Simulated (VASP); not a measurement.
CsCdF3, 5 atoms in the cell. The structure is orthorhombic, space group Cmmm (No. 65). The conventional cell has a = 6.290 Å, b = 6.401 Å, c = 4.487 Å, α = 90.00°, β = 90.00°, γ = 90.00°. Around Cs (site symmetry mmm) lie 12 F at 3.14 to 3.20 Å. Around Cd (site symmetry mmm) lie 6 F at 2.24 Å. F (site symmetry mmm) is surrounded by 2 Cd at 2.24 Å. F (site symmetry 2/m) is surrounded by 2 Cd at 2.24 Å. The cell is a database's computed one. The cell isn't the ideal one: strain +0.0175 x Voigt [0, 0, 0, 1, 0, 0], atoms carried along.

| Item | Value |
| --- | --- |
| Program | VASP 6.6.1 |
| Task | single point |
| Functional | LDA |
| Potentials or basis | VASP PAW LDA potentials, release 64 (Cs_sv, Cd, F) |
| Cutoff | 520 eV |
| k mesh | 6 × 6 × 6 |
| Occupations | gaussian, width 0.05 eV |
| Spin | no spin polarisation |
| Dipole correction | no |
| Further INCAR settings | ALGO = Fast; EDIFF = 1e-06; NBANDS = 29 |

Potentials or basis: VASP PAW LDA potentials, release 64 (Cs_sv, Cd, F).

Command:

```console
$ cat potpaw_LDA.64/Cs_sv/POTCAR potpaw_LDA.64/Cd/POTCAR potpaw_LDA.64/F/POTCAR > POTCAR
$ mpirun -np 1 vasp_std > vasp.out
```

Hardware: 1 thread of Intel(R) Xeon(R) 6975P-C (Granite Rapids), with other jobs on the host.

**Question.** Estimate the wall time of this run.

**Answer.** Run time: 66 s on 1 thread of Intel(R) Xeon(R) 6975P-C (Granite Rapids), with other jobs on the host, peak memory 0.26 GiB. Counts: scf iterations 14, k points 52.
